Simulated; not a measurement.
# Al2O3 with phosphorus replacing O, one structure, two calculations

Cell: a supercell of Al2O3 (corundum type, R-3c) built from a measured structure from the Crystallography Open Database (COD), with the ions relaxed around the defect (PBE).

Space group C2 (No. 5); a = 10.2604, b = 9.5210, c = 6.9987 Å, β = 95.85°.

```
site  Wyckoff  site symmetry       x       y       z
 Al1       4c              1  0.3519  0.0024  0.3919
 Al2       4c              1  0.8551  0.0015  0.4099
 Al3       4c              1  0.6096  0.2536  0.8973
 Al4       4c              1  0.5984  0.7509  0.8943
 Al9       4c              1  0.6674  0.9855  0.1247
Al10       4c              1  0.1461  0.0050  0.1050
Al11       4c              1  0.3964  0.7508  0.5965
Al12       4c              1  0.3991  0.2492  0.6091
   P       2a              2  0.5000  0.0825  0.0000
 O18       2a              2  0.5000  0.5964  0.0000
 O19       4c              1  0.2497  0.8479  0.4978
 O21       4c              1  0.6818  0.0768  0.3572
 O22       4c              1  0.1718  0.0788  0.3460
 O23       4c              1  0.4193  0.8173  0.8406
 O24       4c              1  0.4222  0.3364  0.8423
 O29       2b              2  0.5000  0.9063  0.5000
 O30       2b              2  0.5000  0.4055  0.5000
 O31       4c              1  0.7608  0.1544  0.0009
 O33       4c              1  0.3177  0.9161  0.1551
 O34       4c              1  0.8330  0.9248  0.1631
 O35       4c              1  0.5811  0.1794  0.6435
 O36       4c              1  0.5753  0.6740  0.6502
```

One atom of each set is listed; the run and its k-mesh use a cell of 40 atoms with edges of 7.00, 7.00, 7.00 Å.

First run. Method: Kohn–Sham DFT, PBE, plane waves and PAW, scalar-relativistic, 420 eV cutoff, Γ-centred 3×3×3 k-points, Fermi–Dirac smearing 0.01 eV, cell charge -1.

```json
{"site": "Al3", "V_zz (10²¹ V/m²)": "-4.86", "η": "0.11"}
{"site": "Al9", "V_zz (10²¹ V/m²)": "-5.71", "η": "0.24"}
{"site": "Al12", "V_zz (10²¹ V/m²)": "-1.75", "η": "0.24"}
{"site": "P", "V_zz (10²¹ V/m²)": "0.85", "η": "0.69"}
{"site": "O18", "V_zz (10²¹ V/m²)": "-2.75", "η": "0.20"}
{"site": "O19", "V_zz (10²¹ V/m²)": "-4.00", "η": "0.62"}
{"site": "O21", "V_zz (10²¹ V/m²)": "3.84", "η": "0.90"}
{"site": "O23", "V_zz (10²¹ V/m²)": "-5.91", "η": "0.08"}
{"site": "O24", "V_zz (10²¹ V/m²)": "4.00", "η": "0.54"}
{"site": "O29", "V_zz (10²¹ V/m²)": "-3.82", "η": "0.54"}
{"site": "O31", "V_zz (10²¹ V/m²)": "-3.16", "η": "0.85"}
{"site": "O33", "V_zz (10²¹ V/m²)": "-6.58", "η": "0.23"}
{"site": "O34", "V_zz (10²¹ V/m²)": "-3.17", "η": "0.97"}
{"site": "O35", "V_zz (10²¹ V/m²)": "-3.38", "η": "0.67"}
```

Second run. The same atoms and settings, except that the functional is r2SCAN and the cutoff is 500 eV.

Task: What does the second run give?

Result: 

| site | V_zz | η | change of V_zz |
| --- | --- | --- | --- |
| Al3 | -4.90 | 0.10 | -0.04 |
| Al9 | -5.78 | 0.23 | -0.07 |
| Al12 | -1.73 | 0.24 | +0.02 |
| P | 0.86 | 0.73 | +0.01 |
| O18 | -2.69 | 0.19 | +0.06 |
| O19 | -4.02 | 0.62 | -0.02 |
| O21 | 3.89 | 0.89 | +0.05 |
| O23 | -6.02 | 0.09 | -0.11 |
| O24 | 4.02 | 0.51 | +0.02 |
| O29 | -3.80 | 0.53 | +0.02 |
| O31 | -3.17 | 0.89 | -0.01 |
| O33 | -6.73 | 0.22 | -0.15 |
| O34 | -3.14 | 1.00 | +0.03 |
| O35 | -3.42 | 0.66 | -0.04 |

The largest change of V_zz is on O33, from -6.58 to -6.73. In per cent, |V_zz| changes by -1 to +1 on Al, +2 on P, -2 to +2 on O (all sites that start above 0.5). The table leaves out 8 of the 22 sites, with |V_zz| up to 4.07; their tensors move by 0.03 at most along any direction. The statements above cover all sites.

The defect repeats with the cell of 40 atoms, so it feels its images: sites between two images don't show the values beside a lone defect, and zeros or small values of η there can come from the images' arrangement. Al and O carry a gradient in the pure host already, so the values there aren't the defect's effect alone. The relaxation keeps the site symmetry 2 of the start, so the impurity can move only along its axis; a start off the site could end lower. A uniform background compensates the cell's charge.
For the first run: The cell keeps the host's lattice, where the PBE pressure is 18 GPa (in a charged cell this depends on the convention for the mean potential).
For the second run: With these PAW files V_zz is typically within 2 to 3 % of all-electron values, but misses above 10 % occur on Al. The cell keeps the host's lattice, where the r2SCAN pressure is 11 GPa (in a charged cell this depends on the convention for the mean potential).

Time and hardware: of two timed runs behind this (inputs of 40 atoms), the shorter took 2.6 min of wall time and the longer 4.6 min, on one thread of Arm Neoverse V2. Launch command: `dft run input.yaml --threads 1 --pin off --max-ram 3072MiB --backend cpu --events-out ev --progress --plain --runs-dir out`. The machines were shared, so the times are rough. The program was a development build.
